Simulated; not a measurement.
ScF3: convergence with n extra bands

Crystal: ScF3.

```
CELL_PARAMETERS angstrom
4.01245 0.00000 0.00000
0.00000 4.01245 0.00000
0.00000 0.00000 4.01245
ATOMIC_POSITIONS crystal
Sc 0.99737 0.99597 0.00862
F 0.00060 0.00148 0.51843
F 0.01268 0.51267 0.00044
F 0.49794 0.00562 0.99442
```

The cell isn't the ideal one: atoms moved at random, drawn with an rms of 0.05 Å.

```yaml
Program: an electronic-structure code
Task: convergence study
Functional: PBE
Potentials_or_basis: PseudoDojo standard (PBE files)
Cutoff: 1143 eV
Density_cutoff: 4572 eV
k_mesh: 5 × 5 × 5
Occupations: gaussian, width 0.05 eV
Spin: no spin polarisation
```

These are the settings of the first run; the series varies n extra bands, with any setting tied to it.

Hardware: 2 threads of Intel(R) Xeon(R) Processor @ 2.50GHz (Skylake/Cascade Lake), with other jobs on the host.

```
n extra bands  energy less the tightest run, at zero smearing (meV/atom)  SCF cycles  CPU time (s)  peak memory (GiB)
            1                                                       0.00          10            46                0.5
            2                                                       0.00          10            49               0.51
            4                                                       0.00           9            47               0.52
            8                                                       0.00           9            53               0.55
           16                                                       0.00           9            61               0.61
           32                                                       0.00           9            88               0.72
```

Against the tightest run, the energy stays within 1 meV/atom from 1 on. The tightest run that finished is the yardstick and may itself not be fully converged.
